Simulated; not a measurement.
A relaxation computed with an electronic-structure code, from input to last step.

```yaml
crystal:
  lattice:
    - [2.6742408264, 0.0, 0.0]
    - [-1.3371204132, 2.3159604915, 0.0]
    - [0.0, 0.0, 5.2503068836]
  atoms:
    - { symbol: Zn, position: [0.3333333333, 0.6666666667, 0.25] }
    - { symbol: Zn, position: [0.6666666667, 0.3333333333, 0.75] }
basis:
  ecutwfc: 420
kpoints:
  mp_grid: { grid: [18, 18, 8] }
hamiltonian:
  xc: pbe
scf:
  occupations: { method: gaussian, width: 0.1 }
output:
  forces: true
  stress: true
  eigenvalues: true
relax:
  adjacent_minimum: "off"
  f_tol: 0.01
  max_steps: 30
  cell: { stress_tol: 0.1, fix: [volume] }
```

```bash
dft run input.yaml --threads 1 --pin off --max-ram 2560MiB --backend cpu --events-out ev --progress --plain --runs-dir out
```

Computed with DFT PBE, scalar-relativistic, plane waves, PAW.

The volume is held at 1.06 times that of the relaxed cell.

Of 4 frames 3 are shown, positions in Å and forces in eV/Å; the SCF threshold varies from step to step. Steps run on the plane waves of an earlier cell, with a Pulay correction in the pressure. The basis is chosen afresh for the last frame, the zero of the energies, and at times for earlier ones too; energy and pressure step there, also at an unchanged geometry.

```xyz
2
Lattice="2.6742 0.0000 0.0000 -1.3371 2.3160 0.0000 0.0000 0.0000 5.2503" Properties=species:S:1:pos:R:3:forces:R:3 pbc="T T T" step=1 free_energy_over_end_meV_per_atom=0.52 pressure_GPa=-3.47
Zn    0.0000    1.5440    1.3126    0.0000    0.0000    0.0000
Zn    1.3371    0.7720    3.9377    0.0000    0.0000    0.0000
2
Lattice="2.6682 0.0000 0.0000 -1.3341 2.3107 0.0000 0.0000 0.0000 5.2740" Properties=species:S:1:pos:R:3:forces:R:3 pbc="T T T" step=2 free_energy_over_end_meV_per_atom=0.14 pressure_GPa=-3.30
Zn    0.0000    1.5405    1.3185    0.0000    0.0000    0.0000
Zn    1.3341    0.7702    3.9555    0.0000    0.0000    0.0000
2
Lattice="2.6616 0.0000 0.0000 -1.3308 2.3050 0.0000 0.0000 0.0000 5.3001" Properties=species:S:1:pos:R:3:forces:R:3 pbc="T T T" step=4 free_energy_over_end_meV_per_atom=0.00 pressure_GPa=-3.10
Zn    0.0000    1.5367    1.3250    0.0000    0.0000    0.0000
Zn    1.3308    0.7683    3.9751    0.0000    0.0000    0.0000
```

It took 17 s on 1 thread of Arm Neoverse V2, on a shared host, peak memory 0.35 GiB.